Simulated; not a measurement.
An inverse problem

Cell vectors (Å):

```
2.9317 0.0000 0.0000
0.0000 2.9317 0.0000
0.0000 0.0000 3.3530
```

```tsv
atom	a	b	c
X	0.0000	0.0000	0.0000
Pd	0.5000	0.5000	0.5000
```

Computed with PBEsol, PAW on the program's default frozen-core files (fitted under PBE), scalar-relativistic, spin-polarised. k mesh 16×16×14, strains of ±0.005, Fermi-Dirac smearing of 0.100 eV.

Elastic constants of a crystal by Kohn-Sham DFT: slopes of the stress over finite engineering strains of the given cell, Voigt indices, Cartesian axes as in the cell vectors.

```
index  elastic (GPa)
   11          201.5
   12           98.6
   13            150
   33          180.3
   44           95.9
   66           72.3
```

Q: All X atoms are one element. Which one was computed?

A: Mn; the crystal is MnPd (P4/mmm).

Keep in mind: frozen-core PAW files fitted under PBE, their cores solved anew for the functional of the run; a lower magnetic state may exist; responses of metals move with mesh and smearing; the softest shear constant rests on one k mesh, and a soft shear can herald a distortion on cooling; elastic stability says nothing of phonons or of other phases.

Time and hardware: the PBEsol elastic-constant run behind this (2 atoms in its input) took 3.7 min (wall time) on 2 threads of Arm Neoverse V1, with a peak memory of 1.3 GiB. The host was shared with other jobs. The program was a development build.
